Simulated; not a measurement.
Crystal: InSe.

```
In Se
1.0
     2.00000    1.15470    8.44000
    -2.00000    1.15470    8.44000
     0.00000   -2.30940    8.44000
In Se
2 2
Direct
  0.88860 0.88860 0.88860
  0.00000 0.00000 0.00000
  0.17190 0.17190 0.17190
  0.38350 0.38350 0.38350
```

* Program: an electronic-structure code
* Task: relaxation of cell and atoms
* Functional: BLYP
* Potentials or basis: built-in PAW
* Cutoff: 420 eV (not typed: the program's choice for these potentials)
* k mesh: 8 × 8 × 8
* Occupations: fermi-dirac, width 0.05 eV
* Spin: no spin polarisation

At the start: volume 29.24 Å³/atom.

How do energy, volume and symmetry change on relaxing?

It ends after 18 steps and the volume is 42.27 Å³/atom (+44.6 %); space group R3m (No. 160, to 0.05 Å).

The path:
| step | energy change (eV) | largest force (eV/Å) | volume (Å³) |
| --- | --- | --- | --- |
| 1 | 0.0000 | 0.4356 | 116.95 |
| 2 | -0.2594 | 0.2873 | 132.83 |
| 3 | -0.2789 | 0.2473 | 140.41 |
| 4 | -0.2991 | 0.0966 | 140.41 |
| 5 | -0.3068 | 0.0191 | 141.99 |
| 6 | -0.3132 | 0.0501 | 146.01 |
| 7 | -0.3139 | 0.0047 | 147.56 |
| 8 | -0.3139 | 0.0030 | 148.01 |
| 9 | -0.3216 | 0.0041 | 148.01 |
| 10 | -0.3245 | 0.0047 | 150.71 |
| 11 | -0.3295 | 0.0261 | 156.85 |
| 12 | -0.3315 | 0.0088 | 159.98 |
| 13 | -0.3330 | 0.0290 | 166.28 |
| 14 | -0.3333 | 0.0041 | 166.04 |
| 15 | -0.3333 | 0.0004 | 166.60 |
| 16 | -0.3363 | 0.0010 | 166.60 |
| 17 | -0.3371 | 0.0054 | 169.07 |
| 18 | -0.3373 | 0.0054 | 169.07 |

Final structure:
```yaml
crystal:
  lattice:
    - [2.10620, 1.21601, 11.00230]
    - [-2.10620, 1.21601, 11.00230]
    - [0.00000, -2.43203, 11.00230]
  atoms:
    - { symbol: In, position: [0.90072, 0.90072, 0.90072] }
    - { symbol: In, position: [0.98795, 0.98795, 0.98795] }
    - { symbol: Se, position: [0.19630, 0.19630, 0.19630] }
    - { symbol: Se, position: [0.35904, 0.35904, 0.35904] }
```

Caveat: the volume moved by over 15 %; the plane-wave basis is chosen anew once the cell has moved, so the energies of steps on either side of that aren't comparable; the PAW data sets come from PBE, with cores solved anew for the run's functional, which leaves a small shift of forces and pressure.

The BLYP cell relaxation behind this (4 atoms in its input) needed 7 min of wall time on 2 threads of AMD EPYC 7R43 (Zen 3), with a peak memory of 0.63 GiB. The command was `dft run input.yaml --threads 2 --pin off --max-ram 5632MiB --backend cpu --events-out ev --progress --plain --runs-dir out`. The host was shared with other jobs. The program was a development build.
